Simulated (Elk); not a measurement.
**TbRh: computed DOS**

```cif
data_structure
_symmetry_space_group_name_H-M 'Pm-3m'
_symmetry_Int_Tables_number 221
_cell_length_a 3.4170
_cell_length_b 3.4170
_cell_length_c 3.4170
_cell_angle_alpha 90.000
_cell_angle_beta 90.000
_cell_angle_gamma 90.000
_cell_volume 39.90
loop_
_atom_site_label
_atom_site_type_symbol
_atom_site_symmetry_multiplicity
_atom_site_Wyckoff_symbol
_atom_site_fract_x
_atom_site_fract_y
_atom_site_fract_z
_atom_site_occupancy
Tb1 Tb 1 b 0.50000 0.50000 0.50000 1
Rh1 Rh 1 a 0.00000 0.00000 0.00000 1
```

The runs use the primitive cell with vectors (3.417, 0.000, 0.000), (0.000, 3.417, 0.000), (0.000, 0.000, 3.417) Å, to which the k mesh refers.

Symmetry: Pm-3m, No. 221, cubic system. Conventional cell: a = 3.417 Å, b = 3.417 Å, c = 3.417 Å, α = 90.00°, β = 90.00°, γ = 90.00°. Tb (site symmetry m-3m) has 8 Rh at 2.96 Å as nearest neighbours. Rh (site symmetry m-3m) has 8 Tb at 2.96 Å as nearest neighbours.

The geometry is COD entry 2310184, unchecked; take it as a test cell.

Semilocal functionals without a Hubbard term describe localised f shells poorly; where the shell is localised, the real material differs.

Runs of this kind can end on a higher state of the open shell or of the magnetic order, so this needn't be the ground state of the method.

Spin–orbit coupling is left out, though it moves levels of the heavy atoms by tenths of an eV or more.

Computed with Elk 11.2.3 with local patches, DFT, PBE, all-electron APW+lo, Dirac cores, scalar-relativistic bands.

Numerical set-up: a Γ-centred 8×8×8 k mesh, Fermi–Dirac smearing of 0.0272 eV, R·Kmax = 8 on the mean sphere radius, lmax = 10, spin-polarised from start moments Tb1 up, ending with a cell moment of 5.90 μB; no run of a second program bears this one out, and levels, gaps and moments can depend on Elk's basis and start.

Which of the resolved shells contributes most within 0.3 eV of the Fermi level?

Tb f, with 83 % of all states there; Rh d follows with 7 %.

Where is the centre of the filled Tb f states between -15 eV and the top of the filled states?

-3.51 eV from the Fermi level.

Tabulate the density of states.

States per eV and cell, averaged over 0.4 eV, from -5.9 to 5.9 eV, with energies (bin centres) from the Fermi level; empty bins are left out. The partial columns, the largest 5 alone, are parts inside the muffin-tin spheres by angular momentum, or the part between the spheres (interstitial), summed over atoms of an element and both spins.
```tsv
E (eV)	spin-up	spin-down	Tb f	Rh d	interstitial	Tb d	Rh p
-5.8	0.02	0.00	0.00	0.00	0.01	0.00	0.00
-5.4	0.05	0.02	0.00	0.00	0.04	0.00	0.00
-5.0	0.09	0.06	0.00	0.00	0.08	0.00	0.00
-4.7	1.75	0.09	1.47	0.06	0.18	0.01	0.01
-4.3	10.36	0.13	9.79	0.20	0.34	0.03	0.01
-3.9	5.03	0.44	4.41	0.33	0.44	0.08	0.01
-3.5	2.98	1.43	1.67	1.22	0.93	0.21	0.03
-3.1	2.22	2.18	0.36	2.22	1.17	0.30	0.05
-2.7	2.06	1.97	0.13	2.45	0.93	0.30	0.05
-2.3	2.46	2.65	0.12	3.57	0.92	0.34	0.04
-2.0	2.18	2.73	0.18	3.63	0.73	0.21	0.03
-1.6	2.12	1.84	0.18	2.82	0.63	0.13	0.05
-1.2	1.15	0.83	0.11	1.16	0.42	0.09	0.06
-0.8	0.57	0.62	0.18	0.46	0.30	0.08	0.05
-0.4	0.45	1.28	0.86	0.33	0.28	0.10	0.06
0.0	0.39	5.61	4.92	0.38	0.37	0.14	0.08
0.4	0.47	7.06	6.33	0.51	0.36	0.17	0.06
0.7	0.69	5.05	4.55	0.46	0.35	0.22	0.06
1.1	0.97	0.74	0.33	0.36	0.46	0.36	0.10
1.5	1.03	0.96	0.18	0.43	0.59	0.54	0.12
1.9	1.19	0.91	0.08	0.43	0.65	0.71	0.12
2.3	0.89	1.05	0.04	0.36	0.62	0.70	0.12
2.7	0.96	1.07	0.03	0.32	0.66	0.80	0.13
3.1	0.78	0.66	0.02	0.17	0.45	0.65	0.08
3.4	0.60	0.94	0.03	0.15	0.47	0.75	0.08
3.8	0.66	0.64	0.02	0.13	0.37	0.66	0.07
4.2	0.48	0.65	0.02	0.11	0.32	0.57	0.06
4.6	0.46	0.62	0.02	0.12	0.29	0.54	0.06
5.0	0.59	0.45	0.02	0.14	0.26	0.54	0.05
5.4	1.13	0.44	0.02	0.22	0.34	0.90	0.04
5.8	1.09	0.57	0.02	0.23	0.35	0.96	0.03
```

Run time: a run of the Elk calculation behind this (2 atoms in its input) took 4.1 min of wall time on one thread of Arm Neoverse V1. Launch command: `OMP_NUM_THREADS=1 elk`. The host was shared with other jobs, which can slow a run.
